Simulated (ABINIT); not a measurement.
# PbO (Litharge) (P4/nmm) in ABINIT: a series of runs

One crystal, PbO (Litharge), is run at these levels: PBE, PBEsol, LDA; tasks: positron lifetime, one-shot levels of the hybrid HSE03, dielectric tensor, optical spectrum by the Bethe-Salpeter equation.

Program: ABINIT 10.8.3 (patched build). These are calculated values, not measurements. Logs are shortened: lines on timing, memory, paths and dates and some standing lists are left out, and cuts for length are marked. The log counts tension as positive stress, the text compression.

## Step 1: The crystal as given

Symmetry: P4/nmm, No. 129, tetragonal system. The conventional cell has a = 3.990 Å, b = 3.990 Å, c = 5.010 Å, α = 90.00°, β = 90.00°, γ = 90.00°. Pb (site symmetry 4mm) has 4 O at 2.33 Å as nearest neighbours. Around O (site symmetry -4m2) lie 4 Pb at 2.33 Å.

## Step 2: Positron lifetime, PBE

The input, run.abi:

```
# Datasets
ndtset 2

# Pseudopotentials
pp_dirpath "./"
pseudos "Pb.GGA_PBE-JTH.xml, O.GGA_PBE-JTH.xml"

# Structure
acell 3*1.0 Angstrom
rprim
     3.9900000000     0.0000000000     0.0000000000
     0.0000000000     3.9900000000     0.0000000000
     0.0000000000     0.0000000000     5.0100000000
ntypat 2
znucl 82 8
natom 4
typat 1 1 2 2
xred
            1/2            0.0   0.7600000000
            0.0            1/2   0.2400000000
            1/2            1/2            0.0
            0.0            0.0            0.0

# Plane-wave basis
ecut 23.0
pawecutdg 45.0

# Exchange and correlation
ixc 11

# SCF cycle
nstep 80

# Output
iomode 3
prteig 0
prtebands 0
prtwf 0

# Dataset 1: electrons
kptopt1 1
ngkpt1 5 5 4
nshiftk1 1
shiftk1 0.0 0.0 0.0
nband1 24
occopt1 3
tsmear1 0.05 eV
tolvrs1 1.0e-10
prtden1 1

# Dataset 2: positron in the electrons' density
positron2 1
ixcpositron2 11
getden2 1
kptopt2 0
nkpt2 1
kpt2 0.0 0.0 0.0
nband2 1
occopt2 2
occ2 1.0
posocc2 1.0
toldfe2 1.0e-7
nline2 10
nnsclo2 2
optforces2 0
optstress2 0
prtden2 0
```

Potentials or basis: JTH PAW PBE v2.0.

The run is started by

```
$ abinit run.abi > log 2>&1
```

run.abo:

```text
.Version 10.8.3 of ABINIT
 DATASET    1 : space group P4/n m m (#129); Bravais tP (primitive tetrag.)
================================================================================
 Values of the parameters that define the memory need for DATASET  1.
     intxc =       0    ionmov =       0      iscf =      17    lmnmax =      18
     lnmax =       6     mgfft =      45  mpssoang =       3    mqgrid =    3001
     natom =       4  nloc_mem =       2    nspden =       1   nspinor =       1
    nsppol =       1      nsym =      16    n1xccc =       1    ntypat =       2
    occopt =       3   xclevel =       2
       mpw =        2868          nfft =       58320          nkpt =          18
 PAW method is used; the additional fine FFT grid is defined by:
   mgfftf=        60    nfftf =    138240
================================================================================
================================================================================

 DATASET    2 : space group P4/n m m (#129); Bravais tP (primitive tetrag.)
================================================================================
 Values of the parameters that define the memory need for DATASET  2.
     intxc =       0    ionmov =       0      iscf =      17    lmnmax =      18
     lnmax =       6     mgfft =      45  mpssoang =       3    mqgrid =    3001
     natom =       4  nloc_mem =       2    nspden =       1   nspinor =       1
    nsppol =       1      nsym =      16    n1xccc =       1    ntypat =       2
    occopt =       2   xclevel =       2
       mpw =        1417          nfft =       58320          nkpt =           1
 PAW method is used; the additional fine FFT grid is defined by:
   mgfftf=        60    nfftf =    138240
================================================================================
================================================================================

--------------------------------------------------------------------------------
------------- Echo of variables that govern the present computation ------------
--------------------------------------------------------------------------------
 -outvars: echo values of preprocessed input variables --------
            acell      1.8897261259E+00  1.8897261259E+00  1.8897261259E+00 Bohr
              amu      2.07200000E+02  1.59994000E+01
             ecut      2.30000000E+01 Hartree
           getden1          0
           getden2          1
              ixc          11
      ixcpositron1          1
      ixcpositron2         11
           jdtset        1    2
           kptopt1          1
           kptopt2          0
         kptrlatt        5    0    0      0    5    0      0    0    4
          kptrlen1     3.77000362E+01
          kptrlen2     3.00000000E+01
            natom           4
            nband1         24
            nband2          1
           ndtset           2
            ngfft          36      36      45
[... 438 lines left out ...]

 ----iterations are completed or convergence reached----

 Mean square residual over all n,k,spin=   32.134E-14; max=  32.134E-14
 reduced coordinates (array xred) for    4 atoms
       0.500000000000      0.000000000000      0.760000000000
       0.000000000000      0.500000000000      0.240000000000
       0.500000000000      0.500000000000      0.000000000000
       0.000000000000      0.000000000000      0.000000000000
 rms dE/dt=  0.0000E+00; max dE/dt=  0.0000E+00; dE/dt below (all hartree)
    1       0.000000000000      0.000000000000      0.000000000000
    2       0.000000000000      0.000000000000      0.000000000000
    3       0.000000000000      0.000000000000      0.000000000000
    4       0.000000000000      0.000000000000      0.000000000000

 cartesian coordinates (angstrom) at end:
    1      1.99500000000000     0.00000000000000     3.80760000000000
    2      0.00000000000000     1.99500000000000     1.20240000000000
    3      1.99500000000000     1.99500000000000     0.00000000000000
    4      0.00000000000000     0.00000000000000     0.00000000000000
 length scales=  1.889726125908  1.889726125908  1.889726125908 bohr
              =  1.000000000000  1.000000000000  1.000000000000 angstroms
 Fermi (or HOMO) energy (hartree) =  -0.44896   Average Vxc (hartree)=  -0.31941
 Eigenvalues (hartree) for nkpt=   1  k points:
 kpt#   1, nband=  1, wtk=  1.00000, kpt=  0.0000  0.0000  0.0000 (reduced coord)
  -0.44896

--- !EnergyTerms
iteration_state     : {dtset: 2, }
comment             : Components of total free energy in Hartree
kinetic             :  9.45647467950779E-02
local_psp           : -9.95807281643859E-01
PAW spherical_terms :  1.19455012519711E-03
positronic          : -9.00047984723583E-01
electronic          : -1.54710318099131E+02
electron_positron_interaction:  4.50862198551531E-01
total_energy        : -1.55159503885303E+02
total_energy_eV     : -4.22210518995778E+03
...

--- !EnergyTermsDC
iteration_state     : {dtset: 2, }
comment             : '"Double-counting" decomposition of free energy'
band_energy         : -4.48957018968031E-01
PAW spherical_terms :  0.00000000000000E+00
electron_positron_dc: -4.50862198848202E-01
positronic          : -8.99819217816228E-01
electronic          : -1.54710318099131E+02
electron_positron_interaction:  4.50862198551531E-01
total_energy_dc     : -1.55159275118396E+02
total_energy_dc_eV  : -4.22209896489310E+03
...

== END DATASET(S) ==============================================================
================================================================================

 -outvars: echo values of variables after computation  --------
            acell      1.8897261259E+00  1.8897261259E+00  1.8897261259E+00 Bohr
           etotal1    -1.5471031810E+02
           etotal2    -1.5515927512E+02
            fcart1    -0.0000000000E+00 -0.0000000000E+00 -3.3455510513E-04
                      -0.0000000000E+00 -0.0000000000E+00  3.3455510513E-04
                      -0.0000000000E+00 -0.0000000000E+00 -1.3552527156E-20
                      -0.0000000000E+00 -0.0000000000E+00 -1.3552527156E-20
            fcart2     9.9999999999E+99  9.9999999999E+99  9.9999999999E+99
                       9.9999999999E+99  9.9999999999E+99  9.9999999999E+99
                       9.9999999999E+99  9.9999999999E+99  9.9999999999E+99
                       9.9999999999E+99  9.9999999999E+99  9.9999999999E+99
            rprim      3.9900000000E+00  0.0000000000E+00  0.0000000000E+00
                       0.0000000000E+00  3.9900000000E+00  0.0000000000E+00
                       0.0000000000E+00  0.0000000000E+00  5.0100000000E+00
           strten1    -1.1230058169E-04 -1.1230058169E-04 -7.5548343367E-05
                       0.0000000000E+00  0.0000000000E+00  0.0000000000E+00
           strten2     9.9999999999E+99  9.9999999999E+99  9.9999999999E+99
                       9.9999999999E+99  9.9999999999E+99  9.9999999999E+99
           xangst      1.9950000000E+00  0.0000000000E+00  3.8076000000E+00
                       0.0000000000E+00  1.9950000000E+00  1.2024000000E+00
                       1.9950000000E+00  1.9950000000E+00  0.0000000000E+00
                       0.0000000000E+00  0.0000000000E+00  0.0000000000E+00
             xred      5.0000000000E-01  0.0000000000E+00  7.6000000000E-01
                       0.0000000000E+00  5.0000000000E-01  2.4000000000E-01
                       5.0000000000E-01  5.0000000000E-01  0.0000000000E+00
                       0.0000000000E+00  0.0000000000E+00  0.0000000000E+00
 Calculation completed.
```

It took 86 s on 1 thread of Intel Xeon Platinum 8488C (Sapphire Rapids), shared host; peak memory 0.14 GiB.

What came out:

- Free energy: -4209.8822 eV
- Pressure: 2.9 GPa
- Largest force: 0.017 eV/Å
- Band gap on the k mesh: 1.62 eV, indirect (least direct gap 2.40 eV)
- Positron lifetime, core in the independent-particle model: 206 ps
- Positron lifetime: 205 ps

Forces on the atoms (eV/Å):
```
Pb   0.000  0.000 -0.017
Pb   0.000  0.000  0.017
O    0.000  0.000  0.000
O    0.000  0.000  0.000
```

Caveat: the PAW basis is incomplete for the positron; spin-orbit coupling is left out, which as a rule narrows the gap of such compounds by several tenths of an eV; an odd mesh through Γ misses points on the zone boundary, where band edges often lie.

## Step 3: One-shot levels of the hybrid HSE03, PBEsol

The input, run.abi:

```
# Datasets
ndtset 3

# Pseudopotentials
pp_dirpath "./"
pseudos "Pb.upf, O.upf"

# Structure
acell 7.5400072373 7.5400072373 9.4675278844
rprim
     1.0000000000     0.0000000000     0.0000000000
     0.0000000000     1.0000000000     0.0000000000
     0.0000000000     0.0000000000     1.0000000000
ntypat 2
znucl 82 8
natom 4
typat 1 1 2 2
xred
            1/2            0.0   0.7600000000
            0.0            1/2   0.2400000000
            1/2            1/2            0.0
            0.0            0.0            0.0

# Plane-wave basis
ecut 36.0

# k points
kptopt 1
ngkpt 4 4 4
nshiftk 1
shiftk 0.0 0.0 0.0
istwfk *1

# Exchange and correlation
ixc -116133

# Bands and occupations
occopt 1

# SCF cycle
nstep 80
diemac 6.0

# Output
iomode 3
prteig 0
prtebands 0

# Dataset 1: ground state
nband1 20
tolvrs1 1.0e-12
prtden1 1
prtwf1 0

# Dataset 2: empty bands at fixed density
iscf2 -2
getden2 1
nband2 32
nbdbuf2 4
tolwfr2 1.0e-12
nstep2 120
prtden2 0

# Dataset 3: self-energy
optdriver3 4
getwfk3 2
nband3 28
ecutsigx3 36.0
ecutwfn3 36.0
symsigma3 1
gwcalctyp3 15
ixc_sigma3 -427
getden3 1
fftgw3 01
gw_qprange3 -24
```

Potentials or basis: PseudoDojo NC SR PBEsol v0.4.1 standard.

The run is started by

```
$ abinit run.abi > log 2>&1
```

run.abo:

```text
.Version 10.8.3 of ABINIT
 DATASET    1 : space group P4/n m m (#129); Bravais tP (primitive tetrag.)
================================================================================
 Values of the parameters that define the memory need for DATASET  1.
     intxc =       0    ionmov =       0      iscf =       7    lmnmax =       6
     lnmax =       6     mgfft =      54  mpssoang =       3    mqgrid =    3001
     natom =       4  nloc_mem =       1    nspden =       1   nspinor =       1
    nsppol =       1      nsym =      16    n1xccc =    2501    ntypat =       2
    occopt =       1   xclevel =       2
       mpw =        5596          nfft =      109350          nkpt =          18
================================================================================
================================================================================
[... 13 lines left out ...]
 DATASET    3 : space group P4/n m m (#129); Bravais tP (primitive tetrag.)
================================================================================
[... 1236 lines left out ...]
            fcart1    -0.0000000000E+00 -0.0000000000E+00  4.8378138168E-03
                      -0.0000000000E+00 -0.0000000000E+00 -4.8378138168E-03
                      -0.0000000000E+00 -0.0000000000E+00 -0.0000000000E+00
                      -0.0000000000E+00 -0.0000000000E+00 -0.0000000000E+00
            fcart3     0.0000000000E+00  0.0000000000E+00  0.0000000000E+00
                       0.0000000000E+00  0.0000000000E+00  0.0000000000E+00
                       0.0000000000E+00  0.0000000000E+00  0.0000000000E+00
                       0.0000000000E+00  0.0000000000E+00  0.0000000000E+00
           strten1     1.8173464322E-05  1.8173464322E-05  4.1078866340E-05
                       0.0000000000E+00  0.0000000000E+00  0.0000000000E+00
           strten3     0.0000000000E+00  0.0000000000E+00  0.0000000000E+00
                       0.0000000000E+00  0.0000000000E+00  0.0000000000E+00
           xangst      1.9949999987E+00  0.0000000000E+00  3.8075999974E+00
                       0.0000000000E+00  1.9949999987E+00  1.2023999992E+00
                       1.9949999987E+00  1.9949999987E+00  0.0000000000E+00
                       0.0000000000E+00  0.0000000000E+00  0.0000000000E+00
             xred      5.0000000000E-01  0.0000000000E+00  7.6000000000E-01
                       0.0000000000E+00  5.0000000000E-01  2.4000000000E-01
                       5.0000000000E-01  5.0000000000E-01  0.0000000000E+00
                       0.0000000000E+00  0.0000000000E+00  0.0000000000E+00
 Calculation completed.
```

It took 11 min on 1 thread of Arm Neoverse V1, shared host; peak memory 1 GiB.

Results:

| Property | Result |
| --- | --- |
| Band gap on the k mesh | 1.09 eV, indirect (least direct gap 2.02 eV) |
| Band gap of the one-shot hybrid | 2.08 eV |
| Direct band gap of the one-shot hybrid | 3.38 eV |

Caveat: the cutoff is too short for stress, so the log's stress isn't used; Libxc's HSE differs a little from that of other programs; this build's HSE levels may be imprecise; spin-orbit coupling is left out, which as a rule narrows the gap of such compounds by several tenths of an eV.

## Step 4: Dielectric tensor, PBE

The input, run.abi:

```
ndtset 3

pp_dirpath "./"
pseudos "Pb.upf, O.upf"

acell 3.99 3.99 5.01 Angstrom
rprim
     1.0000000000     0.0000000000     0.0000000000
     0.0000000000     1.0000000000     0.0000000000
     0.0000000000     0.0000000000     1.0000000000
ntypat 2
znucl 82 8
natom 4
typat 1 1 2 2
xred
            1/2            0.0   0.7600000000
            0.0            1/2   0.2400000000
            1/2            1/2            0.0
            0.0            0.0            0.0

ecut 952.398519 eV

ngkpt 4 4 4
nshiftk 1
shiftk 0.5 0.5 0.5

ixc 11

nband 20
occopt 1

nstep 80
diemac 6.0

prteig 0
prtebands 0
prtwf 0
prtden 0
prtpot 0

kptopt1 1
tolvrs1 1.0e-15
prtwf1 1

iscf2 -3
rfelfd2 2
rfdir2 1 1 1
getwfk2 1
kptopt2 2
nqpt2 1
qpt2 0.0 0.0 0.0
tolwfr2 1.0e-18
prtwf2 1

rfelfd3 3
rfdir3 1 1 1
getwfk3 1
getddk3 2
kptopt3 2
nqpt3 1
qpt3 0.0 0.0 0.0
tolvrs3 1.0e-8
```

The input, mrgddb.in:

```
merged_DDB
PbO
2
runo_DS1_DDB
runo_DS3_DDB
```

The input, anaddb.abi:

```
ddb_filepath "merged_DDB"
output_file "anaddb.abo"
outdata_prefix "ana"
asr 2
chneut 1
dipdip 1
dieflag 2
enunit 0
```

Potentials or basis: PseudoDojo NC SR PBE v0.4.1 standard.

The run is started by

```
$ mpirun --bind-to none -np 4 abinit run.abi > log 2>&1
$ mrgddb < mrgddb.in > mrgddb.log 2>&1
$ anaddb anaddb.abi > anaddb.log 2>&1
```

run.abo:

```text
.Version 10.8.3 of ABINIT
 DATASET    1 : space group P4/n m m (#129); Bravais tP (primitive tetrag.)
================================================================================
 Values of the parameters that define the memory need for DATASET  1.
     intxc =       0    ionmov =       0      iscf =       7    lmnmax =       6
     lnmax =       6     mgfft =      54  mpssoang =       3    mqgrid =    3001
     natom =       4  nloc_mem =       1    nspden =       1   nspinor =       1
    nsppol =       1      nsym =      16    n1xccc =    2501    ntypat =       2
    occopt =       1   xclevel =       2
       mpw =        5341          nfft =      109350          nkpt =           6
================================================================================
================================================================================

 DATASET    2 : space group P4/n m m (#129); Bravais tP (primitive tetrag.)
================================================================================
 Values of the parameters that define the memory need for DATASET  2 (RF).
     intxc =       0      iscf =      -3    lmnmax =       6     lnmax =       6
     mgfft =      54  mpssoang =       3    mqgrid =    3001     natom =       4
  nloc_mem =       1    nspden =       1   nspinor =       1    nsppol =       1
      nsym =      16    n1xccc =    2501    ntypat =       2    occopt =       1
   xclevel =       2
      nfft =      109350          nkpt =          32
[... 713 lines left out ...]
   1    2   1    6         3.1403737032         0.0000000000
   1    3   1    6        -3.1403737032         0.0000000000
   1    4   1    6        -3.1403737032         0.0000000000
[... 6 lines left out ...]
   3    1   3    6         2.3460906789         0.0000000000
   3    2   3    6         2.3460906789         0.0000000000
   3    3   3    6        -2.3460906789         0.0000000000
   3    4   3    6        -2.3460906789         0.0000000000

== END DATASET(S) ==============================================================
================================================================================

 -outvars: echo values of variables after computation  --------
            acell      7.5400072424E+00  7.5400072424E+00  9.4675278908E+00 Bohr
           etotal1    -1.7383472096E+02
           etotal2    -3.4604600807E+01
           etotal3    -1.0000602202E+02
            fcart1    -0.0000000000E+00 -0.0000000000E+00 -1.2761844559E-03
                      -0.0000000000E+00 -0.0000000000E+00  1.2761844559E-03
                      -0.0000000000E+00 -0.0000000000E+00  2.4996839122E-31
                      -0.0000000000E+00 -0.0000000000E+00  5.8325957951E-31
            fcart3     0.0000000000E+00  0.0000000000E+00  0.0000000000E+00
                       0.0000000000E+00  0.0000000000E+00  0.0000000000E+00
                       0.0000000000E+00  0.0000000000E+00  0.0000000000E+00
                       0.0000000000E+00  0.0000000000E+00  0.0000000000E+00
           strten1    -1.1189670572E-04 -1.1189670572E-04 -6.2863683642E-05
                       0.0000000000E+00  0.0000000000E+00  0.0000000000E+00
           strten3     0.0000000000E+00  0.0000000000E+00  0.0000000000E+00
                       0.0000000000E+00  0.0000000000E+00  0.0000000000E+00
           xangst      1.9950000000E+00  0.0000000000E+00  3.8076000000E+00
                       0.0000000000E+00  1.9950000000E+00  1.2024000000E+00
                       1.9950000000E+00  1.9950000000E+00  0.0000000000E+00
                       0.0000000000E+00  0.0000000000E+00  0.0000000000E+00
             xred      5.0000000000E-01  0.0000000000E+00  7.6000000000E-01
                       0.0000000000E+00  5.0000000000E-01  2.4000000000E-01
                       5.0000000000E-01  5.0000000000E-01  0.0000000000E+00
                       0.0000000000E+00  0.0000000000E+00  0.0000000000E+00
 Calculation completed.
```

anaddb.abo:

```text
.Version 10.8.3 of ANADDB
================================================================================

 -outvars_anaddb: echo values of input variables ----------------------

 Flags :
     dieflag         2
[... 55 lines left out ...]
         3         2    0.000000E+00   -3.140374E+00    0.000000E+00
         3         3    0.000000E+00    0.000000E+00   -2.346091E+00
         4         1   -3.140374E+00    0.000000E+00    0.000000E+00
         4         2    0.000000E+00   -3.140374E+00    0.000000E+00
         4         3    0.000000E+00    0.000000E+00   -2.346091E+00
 Now, the imaginary part of the dynamical matrix is zeroed

================================================================================

 anaddb : the run completed successfully.
```

Wall time 3.5 min (4 MPI ranks of Arm Neoverse V2, shared host); peak memory 0.56 GiB.

What came out:

- Free energy: -4730.2837 eV
- Largest force: 0.066 eV/Å
- Electronic dielectric tensor (diagonal): 6.73, 6.73, 6.30
- Born charges (mean of the diagonal): Pb +2.88; O -2.88 e

Forces in eV/Å, atoms in the order of the input:
```
Pb   0.000  0.000 -0.066
Pb   0.000  0.000  0.066
O    0.000  0.000  0.000
O    0.000  0.000  0.000
```

Electronic dielectric tensor:
```
6.73 0.00 0.00
0.00 6.73 0.00
0.00 0.00 6.30
```

Born effective charge tensors (e):
atom 1, Pb
```
3.14 0.00 0.00
0.00 3.14 0.00
0.00 0.00 2.35
```
atom 2, Pb
```
3.14 0.00 0.00
0.00 3.14 0.00
0.00 0.00 2.35
```
atom 3, O
```
-3.14  0.00  0.00
 0.00 -3.14  0.00
 0.00  0.00 -2.35
```
atom 4, O
```
-3.14  0.00  0.00
 0.00 -3.14  0.00
 0.00  0.00 -2.35
```

Caveat: the k mesh is coarse (spacing up to 0.39 Å⁻¹), so the values aren't converged; the cutoff is too short for stress, so the log's stress isn't used.

(Part 1 of 2 ends here.)
